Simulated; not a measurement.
# Straining CsHgBr₃

The calculation used an electronic-structure code, DFT PBE, scalar-relativistic, plane waves, PAW. Settings: 420 eV cutoff, 6×6×6 k-mesh, Gaussian smearing of 0.10 eV, no spin polarisation.

Starting point, cell and atoms relaxed:

```
Cs Hg Br
1.0
     5.67515    0.00000    0.00000
     0.00000    5.67515    0.00000
     0.00000    0.00000    5.67515
Cs Hg Br
1 1 3
Direct
  0.00000 0.00000 0.00000
  0.50000 0.50000 0.50000
  0.00000 0.50000 0.50000
  0.50000 0.00000 0.50000
  0.50000 0.50000 0.00000
```

Deformation: all cell vectors scaled alike, the atoms relaxed, all within the symmetry that the strain leaves. Energies are extrapolated to zero smearing.

Spin–orbit coupling is left out, which can shift energies with elements as heavy as these.

| strain (%) | ΔE (meV/atom) | a (Å) | b (Å) | c (Å) |
| --- | --- | --- | --- | --- |
| -3.0 | 24.2 | 5.505 | 5.505 | 5.505 |
| -2.0 | 10.3 | 5.562 | 5.562 | 5.562 |
| -1.0 | 2.5 | 5.618 | 5.618 | 5.618 |
| +0.0 | 0.0 | 5.675 | 5.675 | 5.675 |
| +1.0 | 2.3 | 5.732 | 5.732 | 5.732 |
| +2.0 | 8.6 | 5.789 | 5.789 | 5.789 |
| +3.0 | 18.6 | 5.845 | 5.845 | 5.845 |

Task: What stiffness (1/V) d²E/dε² at zero strain does a cubic fit over all points give?

Result: A cubic fit gives (1/V) d²E/dε² = 209 GPa at zero strain (nine times the bulk modulus at fixed shape).

Symmetry holds off the tilts and polar distortions that many cubic perovskites undergo.

Cost: 7 runs of about 0.43 core-minutes in all, on Intel Xeon Platinum 8581C (Emerald Rapids) (shared hosts).